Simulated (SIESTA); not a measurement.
# SrNbO3 under changes of volume

One of the cells (13.481 Å³/atom); the others are scaled copies at fixed shape and fractional positions:

```
Nb Sr O
1.0
     4.06969    0.00000    0.00000
     0.00000    4.06969    0.00000
     0.00000    0.00000    4.06969
Nb Sr O
1 1 3
Direct
  0.00000 0.00000 0.00000
  0.50000 0.50000 0.50000
  0.50000 0.00000 0.00000
  0.00000 0.00000 0.50000
  0.00000 0.50000 0.00000
```

The cell comes from a database or a generator and needn't be the stable form of this composition.

```yaml
Program: SIESTA 5.4.2
Functional: LDA
Potentials_or_basis: PseudoDojo 0.4 standard (LDA files)
Basis: DZP (energy shift 0.003 Ry; two zetas on semicore shells; d shell added on Sr)
Grid_cutoff: 800 Ry
Energy_shift: 0.003 Ry
k_mesh: 5 × 5 × 5
Occupations: fermi-dirac, width 0.05 eV
Spin: no spin polarisation
```

```tsv
volume (Å³/atom)	energy over the lowest point (meV/atom)	pressure (GPa)
12.672	3.85	4.5
12.942	0.00	0.2
13.211	3.21	-3.8
13.481	?	?
13.750	27.54	-10.5
14.020	47.62	-13.3
14.290	72.13	-15.8
```

Question: What does the run at 13.481 Å³/atom give?

Answer: Energy over the lowest point 12.56 meV/atom; pressure -7.2 GPa.

Worked out: A Birch-Murnaghan fit of order 3 (a polynomial in V^(-2/3)) to the other rows has its minimum at 12.95 Å³/atom with B0 = V·E''(V) = 198 GPa and B' = 4.3. It gives 12.60 meV/atom at 13.481 Å³/atom, against the run's 12.56, and -dE/dV = -7.3 GPa, against -7.2.

Energies are extrapolated to zero smearing.

Caveats: the basis of atomic orbitals isn't converged, which shifts pressures, moduli and gaps; an odd number of electrons without spin polarisation forces a metal; a magnetic or distorted state may lie lower.

Timing: 7 timed runs behind this (LDA single point; inputs of 5 atoms) took 4 to 5.5 min of wall time each (median 4.6 min), on one thread of Intel Xeon at 2.5 GHz (Skylake/Cascade Lake). Launch command of the longest: `siesta SrNbO3.fdf > SrNbO3.out 2>&1`. The hosts were shared with other jobs.
